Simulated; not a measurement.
# InRh (Pm-3m): reference runs

How does InRh come out in PBE? The cell is run as given and disturbed.

Program: an electronic-structure code. These are calculated values, not measurements. Logs are shortened: lines on timing, memory, paths and dates and some standing lists are left out, and cuts for length are marked.

## 1. The crystal as given

Symmetry: Pm-3m, No. 221, cubic system. Conventional cell: a = 3.196 Å, b = 3.196 Å, c = 3.196 Å, α = 90.00°, β = 90.00°, γ = 90.00°. In (site symmetry m-3m) is surrounded by 8 Rh at 2.77 Å. Around Rh (site symmetry m-3m) lie 8 In at 2.77 Å.

## 2. Single point, PBE

Contents of input.yaml:

```yaml
crystal:
  lattice:
    - [3.196, 0.0, 0.0]
    - [0.0, 3.196, 0.0]
    - [0.0, 0.0, 3.196]
  atoms:
    - { symbol: In, position: [0.5, 0.5, 0.5] }
    - { symbol: Rh, position: [0.0, 0.0, 0.0] }
kpoints:
  mp_grid: { grid: [8, 8, 8] }
scf:
  occupations: { method: fermi_dirac, width: 0.05 }
hamiltonian:
  xc: pbe
  pseudopotentials: { kind: all_electron, lapw: { basis_error: 0.001 } }
output:
  forces: true
  stress: true
  eigenvalues: true
  populations: true
```

Potentials or basis: all-electron LAPW, scalar-relativistic.

Started as:

```console
dft run input.yaml --threads 1 --pin off --max-ram 3072MiB --backend cpu --events-out ev --progress --plain --runs-dir out
```

Standard output:

```text
Warning: RAYON_NUM_THREADS=1 ignored (pool sized by the plan → 1); use --threads N
In: projections on atomic orbitals take those of the free atom 1s2 2s2 2p6 3s2 3p6 3d10 4s2 4p6 4d10 5s2 5p1, of charge +0.00 (hamiltonian.pseudopotentials.projection_atoms)
Rh: projections on atomic orbitals take those of the free atom 1s2 2s2 2p6 3s2 3p6 3d10 4s2 4p6 4d8 5s1, of charge +0.00 (hamiltonian.pseudopotentials.projection_atoms)
LAPW: plane waves up to 8.303 Å⁻¹, error target 1.0e-3 eV per atom; small_component_spin mean_spin; Rh in spheres of 1.377 Å, 27 of its electrons in bands, Dirac shells []; In in spheres of 1.391 Å, 21 of its electrons in bands, Dirac shells [] (how accurate: hamiltonian.pseudopotentials.lapw.basis_error, Limitations)
Engine: dft, aarch64-unknown-linux-gnu
Pseudopotentials: kind: all_electron
Pseudopotential: In, LAPW, valence charge 21, lapw/all_electron/scalar/gaussian/In, Koelling and Harmon's equation, gaussian nucleus
Pseudopotential: Rh, LAPW, valence charge 27, lapw/all_electron/scalar/gaussian/Rh, Koelling and Harmon's equation, gaussian nucleus
Functional definition: PBE
  parameter kappa = 0.804
  parameter beta = 0.06672455060314922
  exchange = pbe_x(kappa = kappa, mu = beta*pi^2/3)
  correlation = pbe_c(beta = beta)
Crystal: 2 atoms, lattice volume = 32.645 Å³
Basis set: ecut = 262.6693502949092 eV, 305 PW (Γ), exchange–correlation at level 2
Bands: 29, of which v1, the nominal top of the filled ones, is band 24 counted from 1 (23 counted from 0)
Symmetry: 48 space group operations
Space group: Pm-3m (ITA 221), of the structure as read, at distance tolerance 3.2e-5 Å
k-points: 35 of 512
Non-local potential: In, projectors of the file, none
Non-local potential: Rh, projectors of the file, none
Initial density: superposition of atomic densities (chi_scale 0.1, normalization cell, long waves kept (reshape's long-wave potential 0.00 eV rms))
Initial wavefunctions: plane waves of lowest kinetic energy (no species holds an atomic orbital)
Functional: x = pbe(κ = 0.804, μ = 0.2195149727645171), c = pbe(β = 0.06672455060314922)
iter 1 solved again at ethr=2.69e-4 eV; its pass at ethr=1.00e-1 eV (dr2=1.29e-1 eV) is discarded
SCF iter   1: F=—  HF=-290234.285737 eV  |F-HF|=—  |Δ(HF+E_count)|=         —  Δρ=2.12e-2  dr2=1.29e-1  ethr=2.69e-4  ⟨swp⟩=2.9  Hψ=6864  notcnv=0
preconditioner: auto → Kerker (q_TF=auto, 2.909 Å⁻¹)  [metal: Δε(μ)=0.048 eV  Ē_g=14.439 eV  σ=0.050 eV  W_gap=0.24  n_scr=18 (ndim 8)  ℏωp=30.5 eV  f_vac=0.000  D(μ)=1.42/eV (n_scr^D=18)]
SCF iter   2: F=—  HF=-290234.128237 eV  |F-HF|=—  |Δ(HF+E_count)|=   1.58e-1  Δρ=1.73e-2  dr2=1.92e-1  ethr=2.69e-4  ⟨swp⟩=2.0  Hψ=3080  notcnv=0
SCF iter   3: F=—  HF=-290234.066872 eV  |F-HF|=—  |Δ(HF+E_count)|=   6.14e-2  Δρ=1.00e-2  dr2=4.18e-2  ethr=2.69e-4  ⟨swp⟩=2.0  Hψ=2975  notcnv=0
SCF iter   4: F=—  HF=-290234.056330 eV  |F-HF|=—  |Δ(HF+E_count)|=   1.05e-2  Δρ=7.58e-3  dr2=3.36e-2  ethr=8.72e-5  ⟨swp⟩=2.0  Hψ=2873  notcnv=0
SCF iter   5: F=—  HF=-290234.046962 eV  |F-HF|=—  |Δ(HF+E_count)|=         —  Δρ=3.35e-3  dr2=6.62e-3  ethr=6.99e-5  ⟨swp⟩=2.0  Hψ=2774  notcnv=0
the basis was enlarged: its passes take 42.6 KiB over the memory plan, 1 of 1 planned eigensolver slots
iter 6 solved again at ethr=5.02e-7 eV; its pass at ethr=1.38e-5 eV (dr2=2.41e-4 eV) is discarded
SCF iter   6: F=—  HF=-290234.046236 eV  |F-HF|=—  |Δ(HF+E_count)|=   7.26e-4  Δρ=6.65e-4  dr2=2.41e-4  ethr=5.02e-7  ⟨swp⟩=2.0  Hψ=4996  notcnv=0
SCF iter   7: F=—  HF=-290234.046230 eV  |F-HF|=—  |Δ(HF+E_count)|=   6.52e-6  Δρ=2.58e-4  dr2=2.78e-5  ethr=5.02e-7  ⟨swp⟩=2.0  Hψ=2917  notcnv=0
SCF iter   8: F=—  HF=-290234.046224 eV  |F-HF|=—  |Δ(HF+E_count)|=   5.25e-6  Δρ=4.28e-5  dr2=5.99e-7  ethr=5.78e-8  ⟨swp⟩=2.0  Hψ=2917  notcnv=0
SCF iter   9: F=-290234.046225 eV  HF=-290234.046225 eV  |F-HF|=1.83e-8  |Δ(HF+E_count)|=   7.98e-8  Δρ=1.44e-5  dr2=6.98e-8  ethr=1.25e-9  ⟨swp⟩=2.0  Hψ=2917  notcnv=0
SCF 1 converged in 9 iterations: F = -290234.046225 eV  dr2 = 6.98e-8
SCF converged after 9 iterations
Free energy (F): -290234.046225 eV
Harris-Foulkes:  -290234.046225 eV  (|F-HF|=1.83e-8)
Internal energy: -290234.035699 eV  (E = F + TS)
E sigma→0 (E₀):  -290234.040962 eV
Entropy (-TS):   -0.010525 eV (-5.263 meV/atom)
Fermi energy:    21.810413 eV
--- Per-component energies (eV) ---
  E_band       = -3210.793411
  E_kinetic    = 303609.695377
  E_xc         = -8137.351187
  E_electrostatic = -585706.379890  (all electrons and nuclei)
  E_smearing   = -0.010525  (= −TS)
  E_closure    = 0.000000  (closes the sum)
  E_atoms      = -290223.452747  (free atoms, spherical and without spin; not in F)
  Σ components = -290234.046225   (vs F -290234.046225, Δ=0.00e0)
  Basis errors (estimates in eV, not in F): energy 2.8e-4 per atom: plane waves 2.4e-4 (1.2e-4 summed), levels above the bands 7.4e-52, relativity 5.2e-8, radial functions 4.6e-5, core shells 1.6e-7; eigenvalues (radial functions only) 2.3e-6; not estimated: angular momenta, meshes, grids; target (lapw.basis_error) 1.0e-3; muffin-tin radii Rh 1.377 Å, In 1.391 Å
--- Forces (eV/Å), atoms counted from 1 ---
  atom   1  In    -0.00000000     0.00000000     0.00000000
  atom   2  Rh    -0.00000000     0.00000000    -0.00000000
  max |Σ_I F_I| component: 2.04e-30 eV/Å
--- Stress (GPa, compression-positive) ---
        6.334361       0.000000       0.000000
        0.000000       6.334361       0.000000
        0.000000       0.000000       6.334361
  P = ⅓ Tr σ = 6.3344 GPa (63.344 kbar)
--- Band table (eV; the first three rows and the last of 35) ---
  k-point 0: bands = ["-274.4112", "-274.4112", "-274.3950", "-274.3950", "-274.3950", "-93.7144", "-56.3852", "-52.2011", "-52.2011", "-52.2011", "-24.3027", "-24.3027", "-24.3027", "6.7565", "6.7565", "7.2592", "7.2592", "7.2592", "11.3412", "18.3995", "18.3995", "20.5592", "20.5592", "20.5592", "26.3917", "26.3917", "26.3917", "32.8147", "33.5137"]
  k-point 1: bands = ["-274.4112", "-274.4112", "-274.3950", "-274.3950", "-274.3950", "-93.7143", "-56.3847", "-52.2021", "-52.2010", "-52.2010", "-24.3127", "-24.3020", "-24.3020", "6.7681", "6.8198", "7.2413", "7.2413", "7.2654", "11.6086", "18.3984", "18.4265", "20.2893", "20.2893", "20.5424", "25.0169", "26.9898", "26.9898", "33.0719", "33.2499"]
  k-point 2: bands = ["-274.4112", "-274.4112", "-274.3950", "-274.3950", "-274.3950", "-93.7142", "-56.3835", "-52.2046", "-52.2008", "-52.2008", "-24.3367", "-24.3004", "-24.3004", "6.7962", "6.9719", "7.1984", "7.1984", "7.2802", "12.4025", "18.2378", "18.3958", "19.7552", "19.7552", "20.5019", "22.9694", "28.5075", "28.5075", "32.6535", "33.0098"]
  k-point 34: bands = ["-274.4112", "-274.4112", "-274.3950", "-274.3950", "-274.3950", "-93.7134", "-56.3741", "-52.2075", "-52.2075", "-52.2075", "-24.3572", "-24.3572", "-24.3572", "6.9420", "6.9420", "6.9420", "7.5240", "7.5240", "17.0050", "17.0050", "17.0050", "21.3296", "21.3296", "22.0985", "26.0834", "26.0834", "26.0834", "27.4722", "27.4722"]
--- Löwdin populations: 2 sites ---
  site symbol       q [e]
     0     In     49.0445
     1     Rh     44.8918
  spilling = 0.000678 (of n_electrons = 94.000000)
```

Run time: 10 s. Hardware: 1 thread of Arm Neoverse V2, shared host; peak memory 0.33 GiB.

What came out:

```yaml
Free_energy: -290234.0462 eV
Pressure: 6.3 GPa
Band_gap_on_the_k_mesh: none (metal or under the smearing width)
```

## 3. Single point, PBE (atoms moved at random, drawn with an rms of 0.05 Å)

input.yaml: that of step 2 with these lines changed.

```diff
@@ -6,4 +6,4 @@
   atoms:
-    - { symbol: In, position: [0.5, 0.5, 0.5] }
-    - { symbol: Rh, position: [0.0, 0.0, 0.0] }
+    - { symbol: In, position: [0.47901, 0.494335, 0.484821] }
+    - { symbol: Rh, position: [-0.003289, -0.013151, -0.005442] }
 kpoints:
```

Potentials or basis: all-electron LAPW, scalar-relativistic.

Started as:

```console
dft run input.yaml --threads 1 --pin off --max-ram 3072MiB --backend cpu --events-out ev --progress --plain --runs-dir out
```

Wall time 1.9 min (1 thread of Arm Neoverse V2, shared host); peak memory 0.77 GiB.

The run converged. Its results:

- Free energy: -290234.0304 eV
- Pressure: 6.7 GPa
- Largest force: 0.461 eV/Å
- Band gap on the k mesh: none (metal or under the smearing width)

Forces in eV/Å, atoms in the order of the input:
```
In   0.377 -0.161  0.209
Rh  -0.377  0.161 -0.209
```

Stress tensor (GPa, compression positive):
```
 6.54 -0.20  0.25
-0.20  6.74 -0.11
 0.25 -0.11  6.71
```

Levels at points of the mesh, in eV from the Fermi level:
```tsv
k point	band 20	band 21	band 22	band 23	band 24	band 25	band 26	band 27	band 28	band 29
(0.00, 0.00, 0.00)	-3.42	-3.41	-1.26	-1.26	-1.25	4.59	4.59	4.61	10.99	11.69
(0.00, 0.00, -0.50)	-6.19	-3.42	-2.65	-2.64	-1.36	0.03	9.99	10.71	10.84	11.54
(0.00, -0.50, 0.00)	-6.19	-3.42	-2.65	-2.64	-1.36	0.02	9.98	10.69	10.87	11.53
(0.00, -0.50, -0.50)	-3.04	-2.37	-2.36	-1.81	-1.81	-0.54	2.91	3.63	10.02	11.58
(-0.50, 0.00, 0.00)	-6.18	-3.42	-2.65	-2.64	-1.37	0.03	10.05	10.71	10.79	11.60
(-0.50, 0.00, -0.50)	-3.05	-2.36	-2.33	-1.82	-1.81	-0.54	2.91	3.62	10.01	11.57
(-0.50, -0.50, 0.00)	-3.05	-2.36	-2.33	-1.82	-1.81	-0.54	2.91	3.62	10.01	11.57
(-0.50, -0.50, -0.50)	-4.80	-4.80	-0.48	-0.48	0.29	4.22	4.24	4.27	5.67	5.70
```
